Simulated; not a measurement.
**Straining VPt2**

These are results of an electronic-structure code, DFT PBEsol, scalar-relativistic, plane waves, PAW, not measurements. Settings: 420 eV cutoff, 14×10×4 k-mesh, Gaussian smearing of 0.10 eV, no spin polarisation.

Reference structure (relaxed):

```
V Pt
1.0
     2.70744    0.00000    0.00000
     0.00000    3.78441    0.00000
     0.00000    0.00000    8.30023
V Pt
2 4
Direct
  0.00000 0.00000 0.00000
  0.50000 0.50000 0.50000
  0.50000 0.50000 0.83922
  0.00000 0.00000 0.66078
  0.00000 0.00000 0.33922
  0.50000 0.50000 0.16078
```

Deformation: all cell vectors scaled alike, the atoms relaxed, all within the symmetry that the strain leaves. Energies are extrapolated to zero smearing. On this cell's mesh the reference holds a stress of up to 0.12 GPa.

Spin–orbit coupling is left out, which can shift energies with elements as heavy as these.

```csv
strain (%),ΔE (meV/atom),a (Å),b (Å),c (Å)
-6.0,507.6,2.545,3.557,7.802
-4.0,207.7,2.599,3.633,7.968
-2.0,47.8,2.653,3.709,8.134
+0.0,0.0,2.707,3.784,8.300
+2.0,41.1,2.762,3.860,8.466
+4.0,151.8,2.816,3.936,8.632
+6.0,315.9,2.870,4.011,8.798
```

What stiffness (1/V) d²E/dε² at zero strain does a cubic fit over all points give?

A cubic fit gives (1/V) d²E/dε² = 2591 GPa at zero strain (nine times the bulk modulus at fixed shape).

Wall times with 6 atoms in the input, where recorded: PBEsol single point, 34 s; PBEsol relaxation (6 runs), 1.8 to 3.1 min each. They ran on one thread of Arm Neoverse V1. Launch command: `dft run input.yaml --threads 1 --pin off --max-ram 2560MiB --backend cpu --events-out ev --progress --plain --runs-dir out`. This isn't a like-for-like benchmark. The hosts were shared, so the times are rough. The program was a development build.
